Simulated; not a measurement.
Cell and atoms are relaxed with the symmetry kept. Start:

```cif
data_structure
_symmetry_space_group_name_H-M 'P4/mmm'
_symmetry_Int_Tables_number 123
_cell_length_a 3.6492
_cell_length_b 3.6492
_cell_length_c 6.4137
_cell_angle_alpha 90.000
_cell_angle_beta 90.000
_cell_angle_gamma 90.000
_cell_volume 85.41
loop_
_atom_site_label
_atom_site_type_symbol
_atom_site_symmetry_multiplicity
_atom_site_Wyckoff_symbol
_atom_site_fract_x
_atom_site_fract_y
_atom_site_fract_z
_atom_site_occupancy
Al1 Al 1 a 0.00000 0.00000 0.00000 1
Tl1 Tl 1 d 0.50000 0.50000 0.50000 1
F1 F 2 f 0.50000 0.00000 0.00000 1
F2 F 2 g 0.00000 0.00000 0.27370 1
```

All numbers below come from an electronic-structure code, DFT r2SCAN, scalar-relativistic, plane waves, PAW.

Cutoff 500 eV; k points 6×6×4 on the computed 6-atom cell (Γ-centred); Gaussian smearing, width 0.02 eV; no spin polarisation.

**Question.** What does it relax to?

**Answer.** The volume drops by 0.25 Å³/atom to 13.99 Å³/atom, and the energy falls by 2.7 meV/atom. Final structure:
```yaml
crystal:
  lattice:
    - [3.64559, 0.00000, 0.00000]
    - [0.00000, 3.64559, 0.00000]
    - [0.00000, 0.00000, 6.31488]
  atoms:
    - { symbol: Al, position: [0.00000, 0.00000, 0.00000] }
    - { symbol: Tl, position: [0.50000, 0.50000, 0.50000] }
    - { symbol: F, position: [0.50000, 0.00000, 0.00000] }
    - { symbol: F, position: [0.00000, 0.50000, 0.00000] }
    - { symbol: F, position: [0.00000, 0.00000, 0.28053] }
    - { symbol: F, position: [0.00000, 0.00000, 0.71947] }
```

Course of the relaxation (steps run on the plane waves of an earlier cell, and the basis is chosen afresh near the end, so energy and pressure can step there; trial steps that raised the energy were taken back; energies are free energies):

```
step E − E_final (meV/atom) largest force component (eV/Å) P (GPa) V (Å³/atom)
   1                     2.7                           0.441    -0.01        14.23
   2                     1.0                           0.037     0.98        13.75
   3                     0.0                           0.151     0.33        13.97
   4                    -0.1                           0.091    -0.37        14.02
   5                    -0.2                           0.002    -0.04        13.99
   6                    -0.2                           0.001    -0.01        13.99
   7                     0.0                           0.001     0.01        13.99
```

Spin–orbit coupling is left out, which can shift energies with elements as heavy as these.

Run time: the r2SCAN cell relaxation behind this (6 atoms in its input) took 44 s of wall time on one thread (processor not recorded). The command was `dft run input.yaml --threads 1 --pin off --max-ram 2560MiB --backend cpu --events-out ev --progress --plain --runs-dir out`. The program was a development build.
